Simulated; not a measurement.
Crystal: Sb2Ru.

```
Sb Ru
1.0
     5.95140    0.00000    0.00000
     0.00000    6.67430    0.00000
     0.00000    0.00000    3.17900
Sb Ru
4 2
Cartesian
  1.8973 5.7332 1.5895
  4.0541 0.9411 1.5895
  4.8730 4.2782 0.0000
  1.0784 2.3961 0.0000
  2.9757 3.3371 1.5895
  0.0000 0.0000 0.0000
```

Base run:

| Item | Value |
| --- | --- |
| Program | unnamed code |
| Functional | PBEsol |
| Potentials or basis | built-in PAW |
| Cutoff | 420 eV (not typed: the program's choice for these potentials) |
| k mesh | 5 × 4 × 8 |
| Occupations | fermi-dirac, width 0.05 eV |
| Spin | no spin polarisation |
| Hubbard terms | Ru d U = 2 eV |

Its results: band gap on the k mesh 0.14 eV, indirect (least direct gap 0.44 eV); pressure -0.8 GPa; largest force 0.125 eV/Å.

Problem. The run is repeated on the same cell with these changes: hubbard terms from Ru d U = 2 eV to none; hubbard projectors from ortho-atomic (the default) to none. What comes out?

Solution. Band gap on the k mesh 0.13 eV, indirect (least direct gap 0.48 eV); pressure -0.2 GPa; largest force 0.169 eV/Å.

Caveats: odd divisions of the mesh miss points on the zone boundary, where band edges often lie, so the gap on the mesh can be too wide; spin-orbit coupling is left out, which moves the levels of the heavy elements; the PAW data sets come from PBE, with cores solved anew for the run's functional, which leaves a small shift of forces and pressure; the U is typed as a test and isn't derived for this compound (some runs).

A k mesh can miss the band edges.

Cost: of two timed runs behind this (inputs of 6 atoms), the shorter took 39 s of wall time and the longer 43 s, on 2 threads of Arm Neoverse V2. Launch command: `dft run input.yaml --threads 2 --pin off --max-ram 5632MiB --backend cpu --events-out ev --progress --plain --runs-dir out`. The hosts were shared with other jobs. The program was a development build.
